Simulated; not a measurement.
Computed with DFT PBE, scalar-relativistic, plane waves, PAW. All cells share a 420 eV cutoff and Γ-centred k meshes spaced at most about 0.3 Å⁻¹ (about 0.25 or finer for metals, 2π included). No spin polarisation.

These are static total energies at zero pressure.

Compare these two cells of NbN, each relaxed at this level.

A.

```
CELL_PARAMETERS angstrom
3.08982 0.00000 0.00000
0.00000 3.08982 0.00000
0.00000 0.00000 4.52904
ATOMIC_POSITIONS crystal
Nb 0.00000 0.50000 0.22012
Nb 0.50000 0.00000 0.77988
N 0.00000 0.50000 0.72154
N 0.50000 0.00000 0.27846
```

B.

```
CELL_PARAMETERS angstrom
2.96123 0.00000 0.00000
-1.48062 2.56450 0.00000
0.00000 0.00000 2.88234
ATOMIC_POSITIONS crystal
Nb 0.66667 0.33333 0.50000
N 0.33333 0.66667 0.00000
```

Question: Which would you expect to be lower, and how large is the difference?

Answer: B is lower, by 139 meV/atom. A has space group P4/nmm (No. 129), 10.8 Å³/atom and no gap on its mesh; B has the tungsten carbide type, space group P-6m2 (No. 187), 10.9 Å³/atom and no gap. Counting N atoms around Nb (those within 1.25 times the shortest such distance or 1.15 times the sum of covalent radii), A and B both have Nb 6. Origin: A, invented; B, reached from a Materials Project cell.

Cells relaxed within their symmetry can be saddle points.
